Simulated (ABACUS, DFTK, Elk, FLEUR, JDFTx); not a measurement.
**Equation of state of LiF under PBEsol**

```
F Li
1.0
     0.00000    2.01400    2.01400
     2.01400    0.00000    2.01400
     2.01400    2.01400    0.00000
F Li
1 1
Cartesian
  2.0140 2.0140 2.0140
  0.0000 0.0000 0.0000
```

The cell was scaled at fixed shape and fractions and run with Elk, all-electron APW+lo, large basis; PBEsol, k mesh 11 × 11 × 11 on the cell of 2 atoms, fermi-dirac occupations of 0.05 eV, no spin polarisation, no spin-orbit coupling. Energies are those that the program minimises, any entropy of the smearing included.

```csv
V (Å³/atom),energy over the lowest row (meV/atom)
7.6790,3.776
7.8424,?
8.0058,0.000
8.1692,0.495
8.3326,2.365
8.4959,5.474
8.6593,9.695
```

**Question.** Fit the third-order Birch-Murnaghan form, give V0, B0 and B′, and predict the energy left open.

**Answer.** With y = (V0/V)^(2/3), E = E0 + (9 V0 B0/16) [(y - 1)³ B′ + (y - 1)² (6 - 4y)]. Least squares through the rows shown give V0 = 8.0320 Å³/atom, E0 = -0.020 meV, B0 = 72.47 GPa (1 eV/Å³ = 160.218 GPa) and B′ = 4.24, with a largest miss of 0.001 meV. At V = 7.8424 the form with these constants gives 1.035 meV; the run gave 1.036 meV an atom. Other set-ups at this level, from all their volumes (Å³/atom, GPa): ABACUS, PseudoDojo NC SR 0.4.1 PBEsol standard, plane waves: V0 8.009, B0 72.94; DFTK, PseudoDojo SR PBEsol 0.4.1 standard (PBEsol): V0 8.009, B0 72.98; FLEUR, all-electron, FLAPW: V0 8.017, B0 75.07; JDFTx, PseudoDojo-SR-PBEsol-0.4.1-standard with smoothed tails: V0 8.009, B0 72.98.

Wall time with 2 atoms in the input: PBEsol equation of state in Elk, 4.2 min on 2 threads of Arm Neoverse V2. Time covers all that its run computed. The hosts were shared with other jobs, which can slow a run.
